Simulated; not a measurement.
**YAu, one cell by several methods**

```xyz
2
Lattice="3.5234 0.0000 0.0000 0.0000 3.5234 0.0000 0.0000 0.0000 3.5590" Properties=species:S:1:pos:R:3 pbc="T T T"
Y     1.7617    1.7617    1.7795
Au    0.0000    0.0000    0.0000
```

Atoms are numbered in the order listed.

The geometry is COD entry 1510318, unchecked; take it as a test cell. The listed cell was then made from it by scaling, straining or moving an atom.

No spin–orbit coupling, which matters for the heavy atoms here.

All numbers are computed: DFT, LDA, PAW with the program's default frozen-core files, scalar-relativistic; DFT, LDA, all-electron PAW with datasets made for the crystal, scalar-relativistic; DFT, LDA, all-electron LAPW, scalar-relativistic.

For PAW: a Γ-centred 10×10×10 k mesh, Fermi–Dirac smearing of 0.05 eV, cutoff 420 eV, no spin polarisation; the PAW files were made with PBE, and the program remakes their frozen cores for this functional. The crystal-made all-electron datasets (AE datasets) take a cutoff of 260 eV at this cell. LAPW targets a basis error of 1 meV/atom. The runs share mesh, smearing and spin set-up. Plane-wave (PAW) pressures include the program's estimate of the Pulay term.

Stress and pressure are positive in compression.

The change that made this cell: equal xx and yy strain of -1 %.

| quantity | PAW | AE datasets | LAPW |
| --- | --- | --- | --- |
| pressure (GPa) | -1.57 | -1.57 | -1.57 |
| stress xx (GPa) | -1.32 | -1.32 | -1.32 |
| stress zz (GPa) | -2.07 | -2.06 | -2.06 |

Cost: 3 timed runs behind this (inputs of 2 atoms) needed 5.7 to 45 s of wall time each, on one thread of Arm Neoverse V2. Launch command: `dft run input.yaml --threads 1 --pin off --max-ram 3072MiB --backend cpu --events-out ev --progress --plain --runs-dir out`. The hosts were shared, so the times are rough. The program was a development build.
